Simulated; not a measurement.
# Sr on a Yb site in YbCdCu4, calculated

All numbers are calculated (PBE, no spin polarisation, no spin-orbit coupling; PAW set soft_2, 420 eV, k-mesh 3×3×3), not measured.

The relaxed host crystal (no gap at this level of theory):

```yaml
crystal:
  lattice:
    - [0.00000, 3.61594, 3.61594]
    - [3.61594, 0.00000, 3.61594]
    - [3.61594, 3.61594, 0.00000]
  atoms:
    - { symbol: Yb, position: [0.25000, 0.25000, 0.25000] }
    - { symbol: Cd, position: [0.00000, 0.00000, 0.00000] }
    - { symbol: Cu, position: [0.62559, 0.12323, 0.62559] }
    - { symbol: Cu, position: [0.62559, 0.62559, 0.12323] }
    - { symbol: Cu, position: [0.62559, 0.62559, 0.62559] }
    - { symbol: Cu, position: [0.12323, 0.62559, 0.62559] }
```

Supercell of 24 atoms, rows of the matrix [[1,-1,1],[1,1,-1],[-1,1,1]] times the cell vectors; Sr on a Yb site at (0.250, 0.250, 0.250) in fractions of the cell above. Atoms are relaxed at the host's cell, from a start shaken by 0.05 Å near the defect. The cell loses 1 of its 4 Yb, so this is a heavily doped crystal.

Distances from the Sr atom (Å), by shell of the perfect crystal:

```csv
shell,perfect crystal,"relaxed, charge 0"
12 Cu,3.00,3.06
4 Cd,3.13,3.17
```

| charge | gap of the cell on the mesh (eV) |
| --- | --- |
| 0 | 0.00 |

Formation energy of the neutral defect: 0.85 eV, taking atoms from and to the elements' standard states (no corrections for gases), so it belongs to those chemical potentials alone.

Caveats: 4f shell without a U, which puts 4f levels too near the Fermi level; small supercell, so energies and levels can be off by tenths of an eV; one random start near the defect, so other minima are possible.

Wall time of the runs, where recorded: PBE single point (24 atoms), 5 s; PBE cell relaxation (6 atoms), 6.2 s; PBE relaxation (24 atoms), 65 s. They ran on 8 threads of AMD EPYC 9R45 (Zen 5). Launch command: `dft run input.yaml --threads 8 --pin off --max-ram 14336MiB --backend cpu --events-out ev --progress --plain --runs-dir out`. This isn't a like-for-like benchmark. The machines were shared with other jobs. The program was a development build.
